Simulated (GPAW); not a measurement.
Crystal: Pd.

```
CELL_PARAMETERS angstrom
2.78367 0.00000 0.00000
-1.39183 2.41072 0.00000
0.00000 0.00000 4.62889
ATOMIC_POSITIONS crystal
Pd 0.33333 0.66667 0.25000
Pd 0.66667 0.33333 0.75000
```

This isn't the form of Pd at room conditions, which is fcc.

- Program: GPAW 26.7.0
- Task: relaxation of cell and atoms
- Functional: PBEsol
- Potentials or basis: PAW data sets generated in the run's folder for this functional
- Cutoff: 600 eV
- Basis: pw
- k mesh: 8 × 8 × 4
- Occupations: fermi-dirac, width 0.05 eV
- Spin: no spin polarisation

At the start: pressure -9.9 GPa; volume 15.53 Å³/atom.

Problem. Where does the relaxation end?

Solution. Over 4 steps the energy falls by 29.4 meV/atom and the volume is 14.67 Å³/atom (-5.6 %); space group P6_3/mmc (No. 194, to 0.05 Å).

The path:
| step | energy change (eV) | largest force (eV/Å) | pressure (GPa) | volume (Å³) |
| --- | --- | --- | --- | --- |
| 1 | 0.0000 | 0.0000 | -9.86 | 31.06 |
| 2 | -0.0334 | 0.0000 | -6.73 | 30.43 |
| 3 | -0.0585 | 0.0000 | 0.86 | 29.20 |
| 4 | -0.0587 | 0.0000 | -0.05 | 29.33 |

Final structure:
```
CELL_PARAMETERS angstrom
2.72965 0.00000 0.00000
-1.36483 2.36395 0.00000
0.00000 0.00000 4.54570
ATOMIC_POSITIONS crystal
Pd 0.33333 0.66667 0.25000
Pd 0.66667 0.33333 0.75000
```

Caveat: the real-space grid changes only in steps as the cell moves.

The PBEsol cell relaxation behind this (2 atoms in its input) needed 78 s of wall time on one thread of Intel Xeon Platinum 8375C (Ice Lake). The host was shared with other jobs, which can slow a run.
